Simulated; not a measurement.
## How much do the gradients of PH₉N₂O₄ depend on the method?

Cell: a Materials Project structure (computed, not necessarily an observed phase), atoms as given.

```
H P N O
1.0
    10.80436    0.00000    0.00000
     0.00000    6.71585    0.00000
    -2.74010    0.00000    7.62389
H P N O
36 4 8 16
Direct
  0.17831 0.36787 0.55006
  0.82169 0.86787 0.94994
  0.82169 0.63213 0.44994
  0.17831 0.13213 0.05006
  0.52274 0.66511 0.91282
  0.47726 0.16511 0.58718
  0.47726 0.33489 0.08718
  0.52274 0.83489 0.41282
  0.41575 0.47927 0.80423
  0.58425 0.97927 0.69577
  0.58425 0.52073 0.19577
  0.41575 0.02073 0.30423
  0.50214 0.62045 0.70221
  0.49786 0.12045 0.79779
  0.49786 0.37955 0.29779
  0.50214 0.87955 0.20221
  0.37761 0.72690 0.75759
  0.62239 0.22690 0.74241
  0.62239 0.27310 0.24241
  0.37761 0.77310 0.25759
  0.17606 0.89981 0.49707
  0.82394 0.39981 0.00293
  0.82394 0.10019 0.50293
  0.17606 0.60019 0.99707
  0.12465 0.02302 0.29859
  0.87535 0.52302 0.20141
  0.87535 0.97698 0.70141
  0.12465 0.47698 0.79859
  0.16865 0.77737 0.31169
  0.83135 0.27737 0.18831
  0.83135 0.22263 0.68831
  0.16865 0.72263 0.81169
  0.02653 0.84309 0.34304
  0.97347 0.34309 0.15696
  0.97347 0.15691 0.65696
  0.02653 0.65691 0.84304
  0.24912 0.39095 0.31696
  0.75088 0.89095 0.18304
  0.75088 0.60905 0.68304
  0.24912 0.10905 0.81696
  0.45316 0.61965 0.79332
  0.54684 0.11965 0.70668
  0.54684 0.38035 0.20668
  0.45316 0.88035 0.29332
  0.12346 0.88720 0.36167
  0.87654 0.38720 0.13833
  0.87654 0.11280 0.63833
  0.12346 0.61280 0.86167
  0.20452 0.46988 0.47526
  0.79548 0.96988 0.02474
  0.79548 0.53012 0.52474
  0.20452 0.03012 0.97526
  0.26378 0.58437 0.22229
  0.73622 0.08437 0.27771
  0.73622 0.41563 0.77771
  0.26378 0.91563 0.72229
  0.37881 0.27296 0.38968
  0.62120 0.77296 0.11032
  0.62120 0.72704 0.61032
  0.37881 0.22704 0.88968
  0.13741 0.25735 0.19677
  0.86259 0.75735 0.30323
  0.86259 0.74265 0.80323
  0.13741 0.24265 0.69677
```

Sites (sets of like atoms) are named by element and the number of their first atom in this list.

First run. Level of theory: DFT, PBE, plane waves and PAW, scalar-relativistic, 420 eV cutoff, Γ-centred 3×4×3 k-points, Fermi–Dirac smearing 0.02 eV.

```tsv
site	atom	V_zz (10²¹ V/m²)	η
H1	1	2.43	0.10
H5	5	2.34	0.03
H9	9	2.64	0.01
H17	17	2.26	0.04
H21	21	2.24	0.01
H25	25	2.41	0.00
H33	33	2.37	0.01
P	37	2.99	0.19
N41	41	0.66	0.50
N45	45	0.46	0.65
O49	49	11.80	0.77
O53	53	8.62	0.09
O57	57	8.70	0.12
O61	61	8.22	0.21
```

Second run. The same atoms and settings, except that the functional is r2SCAN and the cutoff is 500 eV.

Q: Given the first result, estimate the second.

A: 

```tsv
site	atom	V_zz	η	change of V_zz
H1	1	2.33	0.11	-0.10
H5	5	2.25	0.03	-0.09
H9	9	2.57	0.01	-0.07
H17	17	2.17	0.04	-0.09
H21	21	2.16	0.01	-0.08
H25	25	2.32	0.01	-0.09
H33	33	2.28	0.01	-0.09
P	37	3.16	0.20	+0.17
N41	41	0.67	0.55	+0.01
N45	45	0.48	0.64	+0.02
O49	49	11.98	0.78	+0.18
O53	53	8.77	0.08	+0.15
O57	57	8.80	0.12	+0.10
O61	61	8.43	0.21	+0.21
```

The largest change of V_zz is on O61, from 8.22 to 8.43. In per cent, |V_zz| changes by -4 to -3 on H, +6 on P, +1 on N, +1 to +3 on O (all sites that start above 0.5). The table leaves out 2 of the 16 sites, with |V_zz| up to 2.71; their tensors move by 0.08 at most along any direction. The statements above cover all sites.

The lattice is static: at room temperature ammonium may turn and average the couplings of its hydrogen.
For the second run: The largest force is 0.6 eV/Å, so the atoms aren't at the calculated equilibrium and relaxing them would move these values.

Of two timed runs behind this (inputs of 64 atoms), the shorter needed 3 min of wall time and the longer 5.5 min, on one thread of Arm Neoverse V1. Launch command: `dft run input.yaml --threads 1 --pin off --max-ram 3072MiB --backend cpu --events-out ev --progress --plain --runs-dir out`. The hosts were shared, and the program was a development build.
